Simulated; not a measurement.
Relaxation of CaPd

These are results of an electronic-structure code, DFT PBEsol, scalar-relativistic, plane waves, PAW, not measurements. Run with 420 eV cutoff, 15×15×15 k-mesh, Gaussian smearing of 0.10 eV, no spin polarisation.

What was changed in CuPd: Cu → Ca on all its sites, cell and atoms relaxed.

Input:

```yaml
crystal:
  lattice:
    - [1.9863765674, 1.1468350459, 3.4641038281]
    - [-1.9863765674, 1.1468350459, 3.4641038281]
    - [0.0, -2.2936700918, 3.4641038281]
  atoms:
    - { symbol: Ca, position: [0.0, 0.0, 0.0] }
    - { symbol: Pd, position: [0.5, 0.5, 0.5] }
basis:
  ecutwfc: 420
kpoints:
  mp_grid: { grid: [15, 15, 15] }
hamiltonian:
  xc: pbesol
scf:
  occupations: { method: gaussian, width: 0.1 }
output:
  forces: true
  stress: true
  eigenvalues: true
relax:
  adjacent_minimum: "off"
  f_tol: 0.01
  max_steps: 60
  cell: { stress_tol: 0.1 }
```

F is the free energy. Steps run on the plane waves of an earlier cell, but the last one, and at times one on the way, on a freshly chosen basis, so a repeated geometry can differ a little in energy.

Steps:

| step | F − F(1) (eV) | largest force component (eV/Å) | V (Å³/atom) | P (GPa) |
| --- | --- | --- | --- | --- |
| 1 | 0.0000 | 0.000 | 23.674 | 0.20 |
| 2 | -0.0001 | 0.000 | 23.804 | -0.05 |
| 3 | -0.0001 | 0.000 | 23.786 | -0.01 |
| 4 | -0.0002 | 0.000 | 23.769 | 0.05 |
| 5 | -0.0003 | 0.000 | 23.778 | 0.08 |
| 6 | -0.0003 | 0.000 | 23.811 | 0.04 |
| 7 | -0.0003 | 0.000 | 23.811 | 0.04 |

Relaxed structure:

```xyz
2
Lattice="2.0105 1.1608 3.4009 -2.0105 1.1608 3.4009 0.0000 -2.3216 3.4009" Properties=species:S:1:pos:R:3 pbc="T T T"
Ca    0.0000    0.0000    0.0000
Pd    0.0000    0.0000    5.1014
```

It takes space group R-3m (No. 166, trigonal). The conventional cell has a = 4.021 Å, b = 4.021 Å, c = 10.203 Å, α = 90.00°, β = 90.00°, γ = 120.00°. Ca (site symmetry -3m) is surrounded by 6 Pd at 2.88 Å. Pd (site symmetry -3m) is surrounded by 6 Ca at 2.88 Å.

The run converged. The run took of the order of 100 core-seconds.